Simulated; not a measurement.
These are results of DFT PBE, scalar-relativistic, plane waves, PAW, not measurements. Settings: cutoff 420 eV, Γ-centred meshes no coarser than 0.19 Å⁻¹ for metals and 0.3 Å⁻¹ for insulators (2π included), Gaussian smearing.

All energies are static (0 K, no zero-point motion). The comparison covers the computed candidates alone. The k mesh leaves about 4 meV/atom of noise in metals. Spin–orbit coupling is left out. No run is spin-polarised.

4 distinct structures were compared, and only named types are asked about.

Problem. Which is lower for HfRh3, the BiF3 (D0_3) or the Ni3Sn (D0_19) structure, and by how much?

Solution. The Ni3Sn (D0_19) structure, by 309 meV/atom. It takes 15.4 Å³/atom against 15.8.

Problem. Which is lower for HfRh3, the Cu3Au (L1_2) or the Ni3Sn (D0_19) structure, and by how much?

Solution. The Cu3Au (L1_2) structure, by 27 meV/atom. It takes 15.4 Å³/atom against 15.4.

Problem. Which is lower for HfRh3, the BiF3 (D0_3) or the Cu3Au (L1_2) structure, and by how much?

Solution. The Cu3Au (L1_2) structure, by 337 meV/atom. It takes 15.4 Å³/atom against 15.8.

Timing: 7 of the runs behind this (PBE cell relaxation) took 10 s to 2.8 min of wall time each (median 28 s), on 1 to 8 threads of various Arm Neoverse and Intel Xeon processors (where recorded). Some hosts were shared, so the times are rough. The program was a development build.
